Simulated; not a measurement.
# TiRu: distorted cells

Theory: DFT PBE, scalar-relativistic, plane waves, PAW.

Cutoff 420 eV; k points 14×14×14 on the computed 2-atom cell (Γ-centred); Gaussian smearing, width 0.10 eV; no spin polarisation.

Reference cell:

```yaml
crystal:
  lattice:
    - [3.06700, 0.00000, 0.00000]
    - [0.00000, 3.06700, 0.00000]
    - [0.00000, 0.00000, 3.06700]
  atoms:
    - { symbol: Ti, position: [0.50000, 0.50000, 0.50000] }
    - { symbol: Ru, position: [0.00000, 0.00000, 0.00000] }
```

Each variant moves atoms of this cell by the vectors given, if any (Å), and then applies a symmetric strain (tensor components, Cartesian axes). The reference cell isn't relaxed at this level. Energies are per atom at zero smearing, counted from the lowest variant. Pressure is positive in compression.

1. strain (xx yy zz yz xz xy, %) 0.78 0.78 0.78 0.00 0.00 0.00
2. strain (xx yy zz yz xz xy, %) 4.39 4.39 4.39 0.00 0.00 0.00
3. strain (xx yy zz yz xz xy, %) -2.48 -2.48 -2.48 0.00 0.00 0.00
4. strain (xx yy zz yz xz xy, %) -3.17 -3.17 -3.17 0.00 0.00 0.00

```tsv
result	ΔE (meV/atom)	P (GPa)
A	117.3	-19.15
B	83.3	23.31
C	0.0	-1.96
D	130.1	30.11
```

**Question.** Which variant gave which result?

**Answer.** A is 2, B is 3, C is 1, D is 4. The pressure falls as the cell grows: from the smallest volume to the largest the variants are 4, 3, 1, 2.

Run times: 4 timed runs behind this (PBE single point; inputs of 2 atoms) took 2.9 to 3.7 s of wall time each, on one thread (processor not recorded). The program was a development build.
